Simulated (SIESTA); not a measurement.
A run of SIESTA 5.4.2:

The input AsPRu.fdf:

```
SystemName                      AsPRu
SystemLabel                     AsPRu
NumberOfSpecies                 3
NumberOfAtoms                   6
%block ChemicalSpeciesLabel
  1  44 Ru
  2  33 As
  3  15 P
%endblock ChemicalSpeciesLabel

LatticeConstant                 1.0 Ang
%block LatticeVectors
     5.3273577057     0.0000000000     0.0000000000
     0.0000000000     2.9615560000     0.0000000000
    -0.2048840670     0.0000000000     6.1002187510
%endblock LatticeVectors
AtomicCoordinatesFormat         Fractional
%block AtomicCoordinatesAndAtomicSpecies
     0.0000000000     0.0000000000     0.0000000000  1  Ru
     0.5000000000     0.5000000000     0.5000000000  1  Ru
     0.3287460000     0.5000000000     0.8632760000  2  As
     0.6712540000     0.5000000000     0.1367240000  2  As
     0.8366170000     0.0000000000     0.6268480000  3  P
     0.1633830000     0.0000000000     0.3731520000  3  P
%endblock AtomicCoordinatesAndAtomicSpecies

%block kgrid.MonkhorstPack
    5   0   0  0.0
    0   9   0  0.0
    0   0   5  0.0
%endblock kgrid.MonkhorstPack
XC.Functional                   GGA
XC.Authors                      PBEsol
PAO.BasisSize                   DZP
PAO.EnergyShift                 0.003 Ry
Mesh.Cutoff                     800 Ry
OccupationFunction              FD
ElectronicTemperature           0.05 eV
MaxSCFIterations                120
SCF.MustConverge                false
SCF.Mixer.Method                Pulay
SCF.Mixer.Weight                0.25
SCF.Mixer.History               8
SCF.DM.Tolerance                5.0e-05
SCF.H.Tolerance                 1.0e-03 eV
WriteForces                     true
Charge.Mulliken                 end
BandLinesScale                  ReciprocalLatticeVectors
%block BandLines
    1    0.000000   0.000000   0.000000  \Gamma
    6    0.000000   0.000000   0.500000  Y
    7   -0.485898   0.000000   0.518687  H
    2   -0.500000   0.000000   0.500000  C
   13   -0.500000   0.500000   0.500000  E
    2   -0.514102   0.500000   0.481313  M1
    6   -0.500000   0.500000   0.000000  A
   13   -0.500000   0.000000   0.000000  X
    6   -0.514102   0.000000   0.481313  H1
    1   -0.485898   0.500000   0.518687  M
    7    0.000000   0.500000   0.500000  D
    6    0.000000   0.500000   0.000000  Z
    1    0.000000   0.000000   0.500000  Y
   13    0.000000   0.500000   0.500000  D
%endblock BandLines
%block PAO.Basis
  Ru 5
  n=4 0 2
    3.003 0.000
  n=5 0 2
    8.548 0.000
  n=4 1 2
    3.442 0.000
  n=5 1 1
    8.548
  n=4 2 2
    5.925 0.000
  As 4
  n=4 0 2
    5.501 0.000
  n=4 1 2
    7.312 0.000
  n=3 2 2
    2.890 0.000
  n=4 2 1
    7.312
%endblock PAO.Basis
```

Potentials or basis: PseudoDojo 0.4 standard (PBEsol files), DZP (energy shift 0.003 Ry; two zetas on semicore shells).

Launch:

```bash
$ siesta AsPRu.fdf > AsPRu.out 2>&1
```

Hardware: 1 thread of Arm Neoverse V2, with other jobs on the host.

Problem. How long does it take, and how much memory?

Solution. It took 2.6 min on 1 thread of Arm Neoverse V2, with other jobs on the host, peak memory 0.65 GiB. Counts: scf iterations 11, k points 113, bands 118.
